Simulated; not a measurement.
**Ca: the effect of target pressure**

Crystal: Ca.

```
CELL_PARAMETERS angstrom
0.00000 2.79420 2.79420
2.79420 0.00000 2.79420
2.79420 2.79420 0.00000
ATOMIC_POSITIONS crystal
Ca 0.00000 0.00000 0.00000
```

Alike in all runs:

| Quantity | Value |
| --- | --- |
| Program | unnamed code |
| Task | relaxation of cell and atoms |
| Functional | PBEsol |
| Potentials or basis | built-in PAW |
| Cutoff | 420 eV (not typed: the program's choice for these potentials) |
| k mesh | 8 × 8 × 8 |
| Occupations | fermi-dirac, width 0.05 eV |
| Spin | no spin polarisation |

Each run relaxes the cell or the atoms first.

Question: One run gave: relaxed volume 36.84 Å³/atom. Which target pressure did it use?
A. 0 GPa
B. 5 GPa
C. 2 GPa
D. 20 GPa
E. 10 GPa

Answer: C.

```csv
target pressure,relaxed volume (Å³/atom)
0 GPa,40.54
2 GPa,36.84
5 GPa,33.02
10 GPa,29.05
20 GPa,24.40
30 GPa,21.23
```

Caveats: the plane-wave basis is chosen anew once the cell has moved, so the energies of steps on either side of that aren't comparable; the PAW data sets come from PBE, with cores solved anew for the run's functional, which leaves a small shift of forces and pressure; the volume moved by over 15 % (some runs).

Timing: 6 timed runs behind this (PBEsol cell relaxation) took 2.3 to 3.7 s of wall time each (median 2.8 s), on 2 threads of Arm Neoverse V2. Launch command: `dft run input.yaml --threads 2 --pin off --max-ram 5632MiB --backend cpu --events-out ev --progress --plain --runs-dir out`. The hosts were shared with other jobs. The program was a development build.
